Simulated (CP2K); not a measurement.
CoPd: band structure with PBEsol

The system is CoPd.

```xyz
2
Lattice="4.5665 0.0000 0.0000 3.7731 2.5723 0.0000 3.7731 1.1638 2.2940" Properties=species:S:1:pos:R:3 pbc="T T T"
Pd    6.0564    1.8680    1.1470
Co    0.0000    0.0000    0.0000
```

The cell comes from a database or a generator and needn't be the stable form of this composition.

- Program: CP2K 2026.2
- Task: band structure
- Functional: PBEsol
- Potentials or basis: GTH_POTENTIALS Pd GTH-PBE-q18; POTENTIAL_UZH Co GTH-PBE-q17; TZVP-MOLOPT-SR-GTH, TZVP-MOLOPT-PBE-GTH basis
- Density cutoff: 11565 eV
- k mesh: 11 × 11 × 11
- Occupations: fermi-dirac, width 0.05 eV
- Spin: collinear spin, ferromagnetic start
- Starting moments: [0.0, 2.0] μB
- SCF solver: diagonalisation with k points
- Quickstep method: GPW
- EPS_DEFAULT: 1.0E-9
- EPS_SCF: 1.0E-6
- MAX_SCF: 150
- SCF_GUESS: ATOMIC
- k points reduced by the point group: yes
- Mesh centred on Gamma: yes
- CHOLESKY: OFF
- EPS_EIGVAL: 1.0E-7
- MIXING METHOD: PULAY_MIXING
- MIXING ALPHA: 0.4
- NBUFFER: 6
- NGRIDS: 4
- Basis sets: Pd TZVP-MOLOPT-SR-GTH-q18, Co TZVP-MOLOPT-PBE-GTH-q17
- Potentials: Pd GTH-PBE-q18 of GTH_POTENTIALS, Co GTH-PBE-q17 of POTENTIAL_UZH
- MULTIPLICITY of the start: 4
- ADDED_MOS: [16, 19]
- Points a segment of the path (NPOINTS): 10
- Bands added on the path: 6
- REL_CUTOFF (Ry): 60 Ry
- MIXING BETA (1/bohr): 1.5 1/bohr
- CUTOFF of the grids: 850 Ry

The pressure is -9.0 GPa and the net moment is 2.21 μB per cell. The absolute moment is 2.43 μB per cell, the site moments are Pd +0.15; Co +2.05 μB and the mulliken charges are Pd -0.45; Co +0.45 e. The hirshfeld charges are Pd +0.22; Co -0.22 e.

Stress tensor (GPa, compression positive):
```
-8.30  0.35  0.21
 0.35 -9.32  0.07
 0.21  0.07 -9.38
```

Run time: 15 min on 1 thread of Arm Neoverse V1, on a shared host, peak memory 0.81 GiB.

Caveat: Mulliken charges move with the basis; the potentials were made for another functional, which shifts forces and pressure; the basis of atomic orbitals isn't converged, which shifts pressures, moduli and gaps.
